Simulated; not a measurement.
Sr3BiN (Pm-3m) from a database of computed structures, relaxed with r2SCAN. Space group Pm-3m (No. 221), cubic; conventional cell a = 5.224 Å, 28.52 Å³ an atom. Around Sr lie 2 N at 2.61 Å and 4 Bi at 3.69 Å; around Bi lie 12 Sr at 3.69 Å; around N lie 6 Sr at 2.61 Å.

```cif
data_structure
_symmetry_space_group_name_H-M 'Pm-3m'
_symmetry_Int_Tables_number 221
_cell_length_a 5.2243
_cell_length_b 5.2243
_cell_length_c 5.2243
_cell_angle_alpha 90.000
_cell_angle_beta 90.000
_cell_angle_gamma 90.000
_cell_volume 142.59
loop_
_atom_site_label
_atom_site_type_symbol
_atom_site_symmetry_multiplicity
_atom_site_Wyckoff_symbol
_atom_site_fract_x
_atom_site_fract_y
_atom_site_fract_z
_atom_site_occupancy
Sr1 Sr 3 c 0.50000 0.50000 0.00000 1
Bi1 Bi 1 a 0.00000 0.00000 0.00000 1
N1 N 1 b 0.50000 0.50000 0.50000 1
```

4 runs of the program on this cell differ in the functional (and in the settings that go with it). Levels are in eV from each run's valence top; v1 is the last filled band, c1 the first empty one.

Run A, mean stress 0.0 GPa (compression positive):
```
point     v2     v1    c1    c2
    Γ   0.00   0.00  0.60  0.60
    X  -0.60  -0.60  1.79  2.15
    M  -1.49  -0.87  2.56  3.28
    R  -1.68  -1.68  2.28  2.28
```

Run B, mean stress +3.6 GPa (compression positive):
```
point     v2     v1    c1    c2
    Γ   0.00   0.00  6.03  6.03
    X  -1.03  -1.03  7.42  7.89
    M  -1.88  -1.37  8.15  9.20
    R  -1.81  -1.81  8.12  8.12
```

Run C, mean stress -0.2 GPa (compression positive):
```
point     v2     v1    c1    c2
    Γ   0.00   0.00  1.56  1.56
    X  -0.86  -0.86  2.82  3.04
    M  -1.49  -1.15  3.43  4.39
    R  -1.68  -1.68  3.32  3.32
```

Run D, mean stress -3.1 GPa (compression positive):
```
point     v2     v1    c1    c2
    Γ   0.00   0.00  0.25  0.25
    X  -0.64  -0.64  1.48  1.62
    M  -1.47  -0.92  2.01  2.83
    R  -1.52  -1.52  1.82  1.82
```

Q: Match the runs to LDA, r2SCAN, PBE0, Hartree-Fock.

A: A is r2SCAN, B is Hartree-Fock, C is PBE0, D is LDA. In order of the gap: LDA 0.25, r2SCAN 0.60, PBE0 1.56, Hartree-Fock 6.03 eV.

The values are computed, spin-unpolarised, and not measurements.

Spin-orbit coupling is left out; in compounds of Pb, Bi, Tl or Hg it can lower a gap by up to about 1 eV, split its edges or invert the bands.

The program warns that its thresholds are loose for a hybrid's stress.

The meshes of the hybrids are coarse, so their gaps aren't converged to the digits shown.

Time and hardware: 7 timed runs behind this (inputs of 5 atoms) took 1.4 to 43 s of wall time each (median 2.6 s), on 4 threads of Intel Xeon Platinum 8488C (Sapphire Rapids). Among them: LDA single point, 1.4 s; PBE band structure, 2 s; PBE relaxation, 2.5 s; r2SCAN single point, 2.6 s; r2SCAN relaxation, 5.7 s; PBE0 single point, 33 s. Launch command: `dft run input.yaml --threads 4 --pin off --max-ram 5529MiB --backend cpu --events-out ev --progress --plain --runs-dir out`. The times give a sense of scale, and aren't a controlled comparison. The hosts were shared, and the program was a development build.
